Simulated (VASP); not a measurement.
# Cu2O (Cuprite) (Pn-3m) in VASP: a series of runs

One crystal, Cu2O (Cuprite), is run at these levels: PBE; tasks: relaxation of cell and atoms.

Everything below comes from runs of VASP 6.6.1. Logs are shortened: lines on timing, memory, paths and dates and some standing lists are left out, and cuts for length are marked.

## (1) The structure

The structure is cubic, space group Pn-3m (No. 224). Conventional cell: a = 4.260 Å, b = 4.260 Å, c = 4.260 Å, α = 90.00°, β = 90.00°, γ = 90.00°. Cu (site symmetry -3m) is surrounded by 2 O at 1.84 Å. O (site symmetry -43m) is surrounded by 4 Cu at 1.84 Å.

## (2) Relaxation of cell and atoms, PBE

INCAR reads:

```
ALGO = Fast
EDIFF = 1E-6
EDIFFG = -0.01
ENCUT = 980
GGA = PE
IBRION = 2
ISIF = 3
ISMEAR = -1
LASPH = T
LCHARG = F
LREAL = F
LWAVE = F
NELM = 80
NSW = 40
PREC = Accurate
SIGMA = 0.05
```

KPOINTS reads:

```
k-points
0
Gamma
  6 6 6
```

POSCAR reads:

```
Cu2O
1.0
    4.2600000000      0.0000000000      0.0000000000
    0.0000000000      4.2600000000      0.0000000000
    0.0000000000      0.0000000000      4.2600000000
Cu O
4 2
Direct
    0.7500000000      0.2500000000      0.7500000000
    0.7500000000      0.7500000000      0.2500000000
    0.2500000000      0.7500000000      0.7500000000
    0.2500000000      0.2500000000      0.2500000000
    0.5000000000      0.5000000000      0.5000000000
    0.0000000000      0.0000000000      0.0000000000
```

Potentials or basis: VASP PAW PBE potentials, release 64 (Cu, O_h).

Run with:

```console
> cat potpaw_PBE.64/Cu/POTCAR potpaw_PBE.64/O_h/POTCAR > POTCAR
> mpirun -np 1 vasp_std > vasp.out
```

OUTCAR:

```text
EDIFF = 1E-6
   EDIFFG = -0.01
   ENCUT = 980
   GGA = PE
   IBRION = 2
   ISIF = 3
   ISMEAR = -1
   LASPH = T
   LREAL = F
   NELM = 80
   NSW = 40
   PREC = Accurate

 ion  position               nearest neighbor table
   1  0.750  0.250  0.750-   5 1.84   6 1.84
   2  0.750  0.750  0.250-   5 1.84   6 1.84
   3  0.250  0.750  0.750-   5 1.84   6 1.84
   4  0.250  0.250  0.250-   5 1.84   6 1.84
   5  0.500  0.500  0.500-   1 1.84   2 1.84   3 1.84   4 1.84
   6  0.000  0.000  0.000-   1 1.84   2 1.84   3 1.84   4 1.84

  LATTYP: Found a simple cubic cell.
 ALAT       =     4.2600000000

  Lattice vectors:

 A1 = (   4.2600000000,   0.0000000000,   0.0000000000)
 A2 = (   0.0000000000,   4.2600000000,   0.0000000000)
 A3 = (   0.0000000000,   0.0000000000,   4.2600000000)

Analysis of symmetry for initial positions (statically):
=====================================================================
 Subroutine PRICEL returns:
 Original cell was already a primitive cell.

 Routine SETGRP: Setting up the symmetry group for a
 simple cubic supercell.

 Subroutine GETGRP returns: Found 48 space group operations
 (whereof 24 operations were pure point group operations)
 out of a pool of 48 trial point group operations.

The static configuration has the point symmetry T_d .
 The point group associated with its full space group is O_h .

Analysis of symmetry for dynamics (positions and initial velocities):
=====================================================================
 Subroutine PRICEL returns:
 Original cell was already a primitive cell.

 Routine SETGRP: Setting up the symmetry group for a
 simple cubic supercell.

 Subroutine GETGRP returns: Found 48 space group operations
 (whereof 24 operations were pure point group operations)
 out of a pool of 48 trial point group operations.

The dynamic configuration has the point symmetry T_d .
 The point group associated with its full space group is O_h .

 Subroutine INISYM returns: Found 48 space group operations
 (whereof 24 operations are pure point group operations),
 and found     1 'primitive' translations

----------------------------------------------------------------------------------------

                                     Primitive cell

  volume of cell :      77.3088

  direct lattice vectors                    reciprocal lattice vectors
     4.260000000  0.000000000  0.000000000     0.234741784  0.000000000  0.000000000
     0.000000000  4.260000000  0.000000000     0.000000000  0.234741784  0.000000000
     0.000000000  0.000000000  4.260000000     0.000000000  0.000000000  0.234741784

  length of vectors
     4.260000000  4.260000000  4.260000000     0.234741784  0.234741784  0.234741784

  position of ions in fractional coordinates (direct lattice)
     0.750000000  0.250000000  0.750000000
     0.750000000  0.750000000  0.250000000
     0.250000000  0.750000000  0.750000000
     0.250000000  0.250000000  0.250000000
     0.500000000  0.500000000  0.500000000
     0.000000000  0.000000000  0.000000000

  ion indices of the primitive-cell ions
   primitive index   ion index
                 1           1
                 2           2
                 3           3
                 4           4
                 5           5
                 6           6

----------------------------------------------------------------------------------------

 KPOINTS: k-points

Automatic generation of k-mesh.
 Grid dimensions read from file:
 generate k-points for:    6    6    6

 Generating k-lattice:

  Cartesian coordinates                     Fractional coordinates (reciprocal lattice)
     0.039123631  0.000000000  0.000000000     0.166666667  0.000000000  0.000000000
     0.000000000  0.039123631  0.000000000     0.000000000  0.166666667  0.000000000
     0.000000000  0.000000000  0.039123631     0.000000000  0.000000000  0.166666667

  Length of vectors
     0.039123631  0.039123631  0.039123631

  Shift w.r.t. Gamma in fractional coordinates (k-lattice)
     0.000000000  0.000000000  0.000000000

 Subroutine IBZKPT returns following result:
 ===========================================

 Found     20 irreducible k-points:

 Following reciprocal coordinates:
            Coordinates               Weight
  0.000000  0.000000  0.000000      1.000000
  0.166667  0.000000  0.000000      6.000000
  0.333333  0.000000  0.000000      6.000000
  0.500000  0.000000  0.000000      3.000000
  0.166667  0.166667  0.000000     12.000000
  0.333333  0.166667  0.000000     24.000000
[... 12 lines left out ...]
  0.500000  0.500000  0.333333      6.000000
  0.500000  0.500000  0.500000      1.000000
   k-points           NKPTS =     20   k-points in BZ     NKDIM =     20   number of bands    NBANDS=     33
   number of dos      NEDOS =    301   number of ions     NIONS =      6
   total plane-waves  NPLWV = 110592
   dimension x,y,z NGX =    48 NGY =   48 NGZ =   48
   dimension x,y,z NGXF=    96 NGYF=   96 NGZF=   96
   ions per type =               4   2
   NGX,Y,Z   is equivalent  to a cutoff of  18.73, 18.73, 18.73 a.u.
   NGXF,Y,Z  is equivalent  to a cutoff of  37.46, 37.46, 37.46 a.u.
 SYSTEM =  unknown system
   PREC   = accura    normal or accurate (medium, high low for compatibility)
   ISTART =      0    job   : 0-new  1-cont  2-samecut
   ICHARG =      2    charge: 1-file 2-atom 10-const
   ISPIN  =      1    spin polarized calculation?
   LNONCOLLINEAR =      F non collinear calculations
   LSORBIT =      F    spin-orbit coupling
   LASPH  =      T    aspherical Exc in radial PAW
   ENCUT  =  980.0 eV  72.03 Ry    8.49 a.u.  10.87 10.87 10.87*2*pi/ulx,y,z
   NELM   =     80;   NELMIN=  2; NELMDL= -5     # of ELM steps
   EDIFF  = 0.1E-05   stopping-criterion for ELM
   LREAL  =      F    real-space projection
   EDIFFG = -.1E-01   stopping-criterion for IOM
   NSW    =     40    number of steps for IOM
   IBRION =      2    ionic relax: 0-MD 1-quasi-New 2-CG
   NFREE  =      1    steps in history (QN), initial steepest desc. (CG)
   ISIF   =      3    stress and relaxation
   ISYM   =      2    0-nonsym 1-usesym 2-fastsym
   POTIM  = 0.5000    time-step for ionic-motion
   TEBEG  =    0.0;   TEEND  =   0.0 temperature during run
   PSTRESS=    0.0 pullay stress
   NELECT =      56.0000    total number of electrons
   NUPDOWN=      -1.0000    fix difference up-down
   EMIN   =  10.00;   EMAX   =-10.00  energy-range for DOS
   EFERMI =   0.00;   METHOD = LEGACY
   ISMEAR =    -1;   SIGMA  =   0.05  broadening in eV -4-tet -1-fermi 0-gaus
   EFERMI_NEDOS =   21; number of points for ismear=-14 and -15
   IALGO  =     68    algorithm
   IMIX   =      4    mixing-type and parameters
     AMIX     =   0.40;   BMIX     =  1.00
     AMIX_MAG =   1.60;   BMIX_MAG =  1.00
  volume/ion in A,a.u.               =      12.88        86.95
  Fermi-wavevector in a.u.,A,eV,Ry     =   1.470261  2.778391 29.411289  2.161669
  Thomas-Fermi vector in A             =   2.585540
   LORBIT       =      0    0 simple, 1 ext, 2 COOP (PROOUT), +10 PAW based schemes
   GGA     = PE    functional components
   LHFCALC =     F    Hartree Fock is set to
   AEXX    =    0.0000 exact exchange contribution
   IVDW    =     0    specifies the selected vdW correction
   LEPSILON=     F    determine dielectric tensor
   LRPA    =     F    only Hartree local field effects (RPA)
 conjugate gradient relaxation of ions
 non-spin polarized calculation
 RMM-DIIS sequential band-by-band and
  energy-cutoff  :      980.00
  volume of cell :       77.31
 maximum number of plane-waves:      5449
 NGX is ok and might be reduce to    48
   NGX = 21   NGY = 21   NGZ = 21

--------------------------------------- Ionic step        1  -------------------------------------------

 number of electron      56.0000020 magnetization

 Free energy of the ion-electron system (eV)
  ---------------------------------------------------
  ext. energy  EPLUGINS =         0.00000000
  ---------------------------------------------------
  free energy    TOTEN  =       -27.26857747 eV

  energy without entropy =      -27.26849591  energy(sigma->0) =      -27.26853669

 E-fermi :   5.2910     XC(G=0): -11.0478

 val. band max:        4.9731575283   @ k =   0.0000   0.0000   0.0000
 cond. band min:       5.5118788977   @ k =   0.0000   0.0000   0.0000
 fundamental gap:      0.5387213695
 Fermi energy:         5.2909664596

 k-point     1 :       0.0000    0.0000    0.0000
  band No.  band energies     occupation
      1     -15.1880      2.00000
      2     -14.4501      2.00000
      3      -2.2754      2.00000
      4      -2.2754      2.00000
      5      -2.2754      2.00000
      6       0.1096      2.00000
[... 25 lines left out ...]
     32      12.9257      0.00000
     33      12.9546      0.00000

 k-point     2 :       0.1667    0.0000    0.0000
  band No.  band energies     occupation
      1     -15.1379      2.00000
      2     -14.4985      2.00000
      3      -2.2063      2.00000
      4      -2.1730      2.00000
      5      -2.1730      2.00000
      6      -0.4355      2.00000
[... 726 lines left out ...]
 VOLUME and BASIS-vectors are now :
 -----------------------------------------------------------------------------
  energy-cutoff  :      980.00
  volume of cell :       81.03
      direct lattice vectors                 reciprocal lattice vectors
     4.327244459  0.000000000  0.000000000     0.231093947  0.000000000  0.000000000
    -0.000000000  4.327244459  0.000000000    -0.000000000  0.231093947  0.000000000
    -0.000000000 -0.000000000  4.327244459    -0.000000000 -0.000000000  0.231093947

 POSITION                                       TOTAL-FORCE (eV/Angst)
 -----------------------------------------------------------------------------------
      3.24543      1.08181      3.24543        -0.000000     -0.000000      0.000000
      3.24543      3.24543      1.08181         0.000000     -0.000000     -0.000000
      1.08181      3.24543      3.24543         0.000000      0.000000      0.000000
      1.08181      1.08181      1.08181        -0.000000      0.000000      0.000000
      2.16362      2.16362      2.16362        -0.000000      0.000000     -0.000000
      0.00000      0.00000      0.00000         0.000000      0.000000     -0.000000
 -----------------------------------------------------------------------------------
    total drift:                               -0.000000     -0.000000      0.000000

  FREE ENERGIE OF THE ION-ELECTRON SYSTEM (eV)
  ---------------------------------------------------
  free  energy   TOTEN  =       -27.2971647967 eV

  energy  without entropy=      -27.2969672943  energy(sigma->0) =      -27.29706605

--------------------------------------- Ionic step        3  -------------------------------------------

 number of electron      56.0000002 magnetization

 Free energy of the ion-electron system (eV)
  ---------------------------------------------------
  ext. energy  EPLUGINS =         0.00000000
  ---------------------------------------------------
  free energy    TOTEN  =       -27.30178553 eV

  energy without entropy =      -27.30162926  energy(sigma->0) =      -27.30170740

 E-fermi :   4.8734     XC(G=0): -10.8655

 val. band max:        4.5906315050   @ k =   0.0000   0.0000   0.0000
 cond. band min:       5.0559148362   @ k =   0.0000   0.0000   0.0000
 fundamental gap:      0.4652833312
 Fermi energy:         4.8734244006

 k-point     1 :       0.0000    0.0000    0.0000
  band No.  band energies     occupation
      1     -15.2931      2.00000
      2     -14.6184      2.00000
      3      -2.3692      2.00000
      4      -2.3692      2.00000
      5      -2.3692      2.00000
      6      -0.0616      2.00000
[... 25 lines left out ...]
     32      12.3366      0.00000
     33      12.3369      0.00000

 k-point     2 :       0.1667    0.0000    0.0000
  band No.  band energies     occupation
      1     -15.2470      2.00000
      2     -14.6624      2.00000
      3      -2.3050      2.00000
      4      -2.2710      2.00000
      5      -2.2710      2.00000
      6      -0.6098      2.00000
[... 678 lines left out ...]
  FORCE on cell =-STRESS in cart. coord.  units (eV):
  Direction    XX          YY          ZZ          XY          YZ          ZX
  --------------------------------------------------------------------------------------
  -------------------------------------------------------------------------------------
  Total        0.0105794      0.0105794      0.0105794     -0.0000000     -0.0000000     -0.0000000
  in kB        0.2119360      0.2119360      0.2119360     -0.0000000     -0.0000000     -0.0000000
  external PRESSURE =       0.2119360 kB  Pullay stress =       0.0000000 kB

 VOLUME and BASIS-vectors are now :
 -----------------------------------------------------------------------------
  energy-cutoff  :      980.00
  volume of cell :       79.98
      direct lattice vectors                 reciprocal lattice vectors
     4.308457889  0.000000000  0.000000000     0.232101607  0.000000000  0.000000000
    -0.000000000  4.308457889  0.000000000    -0.000000000  0.232101607  0.000000000
    -0.000000000 -0.000000000  4.308457889    -0.000000000 -0.000000000  0.232101607

 POSITION                                       TOTAL-FORCE (eV/Angst)
 -----------------------------------------------------------------------------------
      3.23134      1.07711      3.23134         0.000000      0.000000     -0.000000
      3.23134      3.23134      1.07711        -0.000000      0.000000      0.000000
      1.07711      3.23134      3.23134        -0.000000     -0.000000      0.000000
      1.07711      1.07711      1.07711         0.000000     -0.000000     -0.000000
      2.15423      2.15423      2.15423        -0.000000     -0.000000     -0.000000
      0.00000      0.00000      0.00000         0.000000     -0.000000     -0.000000
 -----------------------------------------------------------------------------------
    total drift:                               -0.000000     -0.000000      0.000000

  FREE ENERGIE OF THE ION-ELECTRON SYSTEM (eV)
  ---------------------------------------------------
  free  energy   TOTEN  =       -27.3017855338 eV

  energy  without entropy=      -27.3016292646  energy(sigma->0) =      -27.30170740

 reached required accuracy - stopping structural energy minimisation
```

Run time: 4.1 min. Hardware: 1 thread of Intel Xeon Platinum 8559C (Emerald Rapids), shared host; peak memory 0.4 GiB.

What came out:

```
Free energy                            : -27.3018 eV
Relaxed volume                         : 13.33 Å³/atom
Relaxed cell                           : a = 4.308 Å, b = 4.308 Å, c = 4.308 Å, α = 90.00°, β = 90.00°, γ = 90.00°
Space group after relaxing (to 0.05 Å) : Pn-3m (No. 224)
Energy gained by relaxing              : 5.5 meV/atom
Ionic steps                            : 3
Pressure after relaxing                : 0.0 GPa
Band gap on the k mesh                 : 0.47 eV, direct
```

The path:
| step | energy change (eV) | largest force (eV/Å) | pressure (GPa) | volume (Å³) |
| --- | --- | --- | --- | --- |
| 1 | 0.0000 | 0.0000 | 4.07 | 77.31 |
| 2 | -0.0286 | 0.0000 | -1.56 | 81.03 |
| 3 | -0.0332 | 0.0000 | 0.02 | 79.98 |

Final structure:
```
Cu O
1.0
     4.30846    0.00000    0.00000
     0.00000    4.30846    0.00000
     0.00000    0.00000    4.30846
Cu O
4 2
Direct
  0.75000 0.25000 0.75000
  0.75000 0.75000 0.25000
  0.25000 0.75000 0.75000
  0.25000 0.25000 0.25000
  0.50000 0.50000 0.50000
  0.00000 0.00000 0.00000
```

Levels at points of the mesh, in eV from the valence-band top:
| k point | band 24 | band 25 | band 26 | band 27 | band 28 | band 29 | band 30 | band 31 | band 32 | band 33 |
| --- | --- | --- | --- | --- | --- | --- | --- | --- | --- | --- |
| (0.00, 0.00, 0.00) | -1.50 | -1.50 | 0.00 | 0.00 | 0.00 | 0.47 | 1.37 | 1.37 | 7.75 | 7.75 |
| (0.50, 0.00, 0.00) | -1.60 | -1.14 | -1.14 | -0.37 | -0.37 | 2.19 | 2.19 | 4.26 | 4.26 | 7.28 |
| (0.50, 0.50, 0.00) | -1.40 | -1.15 | -1.15 | -0.62 | -0.62 | 1.91 | 1.91 | 3.79 | 3.79 | 6.72 |
| (0.50, 0.50, 0.50) | -1.55 | -0.96 | -0.54 | -0.54 | -0.54 | 2.52 | 2.52 | 2.52 | 4.78 | 4.78 |

A k mesh can miss the band edges. PBE usually gives volumes a little too large and moduli too small.

## (3) Relaxation of cell and atoms, PBE

INCAR reads:

```
ALGO     = Normal         # electronic algorithm
EDIFF    = 1E-6           # SCF threshold, eV
EDIFFG   = -0.01          # ionic threshold
ENCUT    = 480            # plane-wave cutoff, eV
GGA      = PE             # functional
IBRION   = 2              # ionic algorithm
ISIF     = 3              # what is computed and relaxed
ISMEAR   = -1             # smearing method
LASPH    = True           # aspherical terms in the spheres
LCHARG   = False          # write CHGCAR
LREAL    = False          # projectors in reciprocal space
LWAVE    = False          # write WAVECAR
NELM     = 60             # most SCF steps
NSW      = 40             # ionic steps
PREC     = Accurate       # precision mode
SIGMA    = 0.05           # smearing width, eV
```

KPOINTS is that of step 2.

POSCAR is that of step 2.

Potentials or basis: VASP PAW PBE potentials, release 64 (Cu, O_s).

Run with:

```console
> cat potpaw_PBE.64/Cu/POTCAR potpaw_PBE.64/O_s/POTCAR > POTCAR
> mpirun -np 1 vasp_std > vasp.out
```

Run time: 66 s. Hardware: 1 thread of Intel Xeon Platinum 8559C (Emerald Rapids), shared host; peak memory 0.18 GiB.

The run converged. Its results:

```
Free energy                            : -27.2608 eV
Relaxed volume                         : 13.30 Å³/atom
Relaxed cell                           : a = 4.306 Å, b = 4.306 Å, c = 4.306 Å, α = 90.00°, β = 90.00°, γ = 90.00°
Space group after relaxing (to 0.05 Å) : Pn-3m (No. 224)
Energy gained by relaxing              : 5.3 meV/atom
Ionic steps                            : 3
Pressure after relaxing                : 0.1 GPa
Band gap on the k mesh                 : 0.47 eV, direct
```

The path:
```csv
step,energy change (eV),largest force (eV/Å),pressure (GPa),volume (Å³)
1,0.0000,0.0000,4.35,77.31
2,-0.0231,0.0000,-1.91,81.29
3,-0.0316,0.0000,0.06,79.82
```

Final structure:
```yaml
crystal:
  lattice:
    - [4.30561, 0.00000, 0.00000]
    - [0.00000, 4.30561, 0.00000]
    - [0.00000, 0.00000, 4.30561]
  atoms:
    - { symbol: Cu, position: [0.75000, 0.25000, 0.75000] }
    - { symbol: Cu, position: [0.75000, 0.75000, 0.25000] }
    - { symbol: Cu, position: [0.25000, 0.75000, 0.75000] }
    - { symbol: Cu, position: [0.25000, 0.25000, 0.25000] }
    - { symbol: O, position: [0.50000, 0.50000, 0.50000] }
    - { symbol: O, position: [0.00000, 0.00000, 0.00000] }
```

Levels at points of the mesh, in eV from the valence-band top:
```
           k point  band 24  band 25  band 26  band 27  band 28  band 29  band 30  band 31  band 32  band 33
(0.00, 0.00, 0.00)    -1.50    -1.50     0.00     0.00     0.00     0.47     1.36     1.36     7.76     7.76
(0.50, 0.00, 0.00)    -1.61    -1.14    -1.14    -0.37    -0.37     2.19     2.19     4.26     4.26     7.26
(0.50, 0.50, 0.00)    -1.40    -1.15    -1.15    -0.62    -0.62     1.91     1.91     3.80     3.80     6.73
(0.50, 0.50, 0.50)    -1.55    -0.96    -0.54    -0.54    -0.54     2.51     2.51     2.51     4.78     4.78
```

A k mesh can miss the band edges. Zero-point motion and thermal expansion aren't in these numbers.

(Continued in part 2 of 2.)
